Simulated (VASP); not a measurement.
# Tl (Im-3m) in VASP: settings compared, part 2 of 2

VASP 6.6.1. The steps go on from the part before.

### Step 4. Equation of state, optPBE-vdW

Input file run.py:

```python
from ase.calculators.vasp import Vasp
from ase.eos import EquationOfState
from ase.io import Trajectory
from ase.io import read
from ase.units import GPa

atoms = read('POSCAR')
calc = Vasp(
    directory='calc',
    xc='optpbe-vdw',
    pp='PBE',
    setups='recommended',
    prec='Accurate',
    encut=520,
    ediff=1e-06,
    ismear=1,
    sigma=0.1,
    lreal=False,
    lasph=True,
    nelm=60,
    algo='Normal',
    isif=2,
    lwave=False,
    lcharg=False,
    kpts=[10, 10, 10],
    gamma=True,
)
atoms.calc = calc
cell = atoms.cell.copy()
volumes, energies = [], []
traj = Trajectory('eos.traj', 'w')
for x in [0.94, 0.96, 0.98, 1.0, 1.02, 1.04, 1.06]:
    atoms.set_cell(cell * x ** (1 / 3), scale_atoms=True)
    volumes.append(atoms.get_volume())
    energies.append(atoms.get_potential_energy())
    traj.write(atoms)
    print(f'{x:5.2f} {volumes[-1]:12.5f} {energies[-1]:14.6f}')

v0, e0, B = EquationOfState(volumes, energies, eos='vinet').fit()
print(f'V0 = {v0:.4f} A^3, E0 = {e0:.6f} eV, B = {B / GPa:.2f} GPa')
```

Input file POSCAR:

```
Tl
1.0
   -1.9559951735      1.9559951735      1.9559951735
    1.9559951735     -1.9559951735      1.9559951735
    1.9559951735      1.9559951735     -1.9559951735
Tl
1
Direct
    0.0000000000      0.0000000000      0.0000000000
```

Potentials or basis: VASP PAW PBE potentials, release 64 (Tl_d).

Launch:

```sh
$ python run.py
```

Run time: 4 min. Hardware: 1 thread of Intel Xeon Platinum 8488C (Sapphire Rapids), shared host; peak memory 0.33 GiB.

Results (log left out):

```yaml
Equilibrium_volume: "31.81 Å³/atom (rough: see the caveat)"
Bulk_modulus: 26 GPa (rough)
```

Energy against volume, from the lowest point:
```
volume (Å³/atom)  energy (meV/atom)
          28.138              44.78
          28.737              30.06
          29.335              18.70
          29.934              10.31
          30.533               4.59
          31.131               1.23
          31.730               0.00
```

Caveat: the minimum lies near or beyond the end of the volumes run; the PAW data sets were made with another functional, which shifts forces and pressure a little.

### Step 5. Density of states, PBEsol+D3

Input file run.py:

```python
from ase.calculators.vasp import Vasp
from ase.dft.dos import DOS
from ase.spacegroup import crystal

atoms = crystal(
    ['Tl'],
    basis=[[0.0, 0.0, 0.0]],
    spacegroup=229,
    setting=1,
    cellpar=[3.91199035, 3.91199035, 3.91199035, 90.0, 90.0, 90.0],
    primitive_cell=True,
)
calc = Vasp(
    directory='calc',
    xc='pbesol',
    pp='PBE',
    setups='recommended',
    prec='Normal',
    encut=450,
    ediff=1e-06,
    ismear=0,
    sigma=0.1,
    lreal=False,
    lasph=True,
    nelm=80,
    algo='Normal',
    isif=2,
    lwave=False,
    lcharg=False,
    ivdw=11,
    lorbit=11,
    kpts=[10, 10, 10],
    gamma=True,
    nbands=12,
)
atoms.calc = calc

print('energy (eV):', atoms.get_potential_energy())
print('free energy (eV):', atoms.get_potential_energy(force_consistent=True))
print('forces (eV/A):')
print(atoms.get_forces())
print('stress (eV/A^3, Voigt):', atoms.get_stress())
print('Fermi level (eV):', calc.get_fermi_level())
dos = DOS(calc, width=0.1, window=(-10, 10), npts=301)
print('E - E_F (eV), DOS (1/eV)')
for e, g in zip(dos.get_energies(), dos.get_dos()):
    print(f'{e:8.3f} {g:10.4f}')
```

Potentials or basis: VASP PAW PBE potentials, release 64 (Tl_d).

Launch:

```sh
$ python run.py
```

Log:

```text
energy (eV): -2.80103395
free energy (eV): -2.80196326
forces (eV/A):
[[ 0. -0. -0.]]
stress (eV/A^3, Voigt): [ 0.01691069  0.01691069  0.01691069 -0.          0.         -0.        ]
Fermi level (eV): 5.83395037
E - E_F (eV), DOS (1/eV)
 -10.000     0.0000
  -9.933     0.0000
  -9.867     0.0003
  -9.800     0.0025
  -9.733     0.0083
  -9.667     0.0129
[... 293 lines left out ...]
   9.933     0.5024
  10.000     0.3204
```

OUTCAR:

```text
ENCUT = 450.000000
   EDIFF = 1.00e-06
   GGA = PS
   PREC = Normal
   ISIF = 2
   ISMEAR = 0
   LORBIT = 11
[... 625 lines left out ...]

--------------------------------------------------------------------------------------------------------

 total charge

# of ion       s       p       d       tot
------------------------------------------
    1        1.176   0.373   9.636  11.185

=======================================================================

 General timing and accounting informations for this job:
 ========================================================
```

Wall time 9.8 s (1 thread of Intel Xeon Platinum 8488C (Sapphire Rapids), shared host); peak memory 0.13 GiB.

What came out:

| Item | Value |
| --- | --- |
| Free energy | -2.8020 eV |
| Pressure | -2.7 GPa |
| Band gap on the k mesh | none (metal or under the smearing width) |
| Valence electrons inside the program's atomic spheres | Tl 11.19 |
| Dispersion energy per atom | -0.172 eV |

Levels at points of the mesh, in eV from the Fermi level:
| k point | band 2 | band 3 | band 4 | band 5 | band 6 | band 7 | band 8 | band 9 | band 10 | band 11 |
| --- | --- | --- | --- | --- | --- | --- | --- | --- | --- | --- |
| (0.00, 0.00, 0.00) | -11.46 | -11.46 | -11.07 | -11.07 | -9.68 | 10.44 | 10.44 | 10.44 | 12.29 | 12.29 |
| (0.50, 0.00, 0.00) | -11.59 | -11.10 | -11.07 | -10.82 | -4.96 | -2.50 | 5.71 | 7.08 | 9.82 | 11.05 |
| (0.50, 0.50, 0.50) | -11.65 | -10.88 | -10.88 | -10.88 | -1.75 | 1.50 | 1.50 | 1.50 | 6.42 | 6.42 |

States per cell in windows of 1 eV (zero at the Fermi level; states under -8 eV left out):
| from (eV) | total | Tl1_p | Tl1_s | Tl1_d |
| --- | --- | --- | --- | --- |
| -8.0 | 0.20 | 0.01 | 0.10 | 0.01 |
| -7.0 | 0.31 | 0.01 | 0.15 | 0.01 |
| -6.0 | 0.46 | 0.02 | 0.24 | 0.02 |
| -5.0 | 0.64 | 0.01 | 0.40 | 0.02 |
| -4.0 | 0.10 | 0.00 | 0.07 | 0.00 |
| -3.0 | 0.06 | 0.01 | 0.02 | 0.00 |
| -2.0 | 0.29 | 0.09 | 0.01 | 0.01 |
| -1.0 | 0.65 | 0.19 | 0.05 | 0.02 |
| 0.0 | 0.48 | 0.15 | 0.05 | 0.01 |
| 1.0 | 0.47 | 0.15 | 0.04 | 0.02 |
| 2.0 | 0.53 | 0.18 | 0.03 | 0.02 |
| 3.0 | 0.68 | 0.24 | 0.04 | 0.03 |
| 4.0 | 0.47 | 0.17 | 0.02 | 0.03 |
| 5.0 | 0.67 | 0.25 | 0.03 | 0.03 |
| 6.0 | 0.76 | 0.28 | 0.02 | 0.04 |
| 7.0 | 0.79 | 0.29 | 0.01 | 0.05 |

Caveat: the PAW data sets were made with another functional, which shifts forces and pressure a little; pairwise dispersion overbinds metals, which lowers pressure and volume.
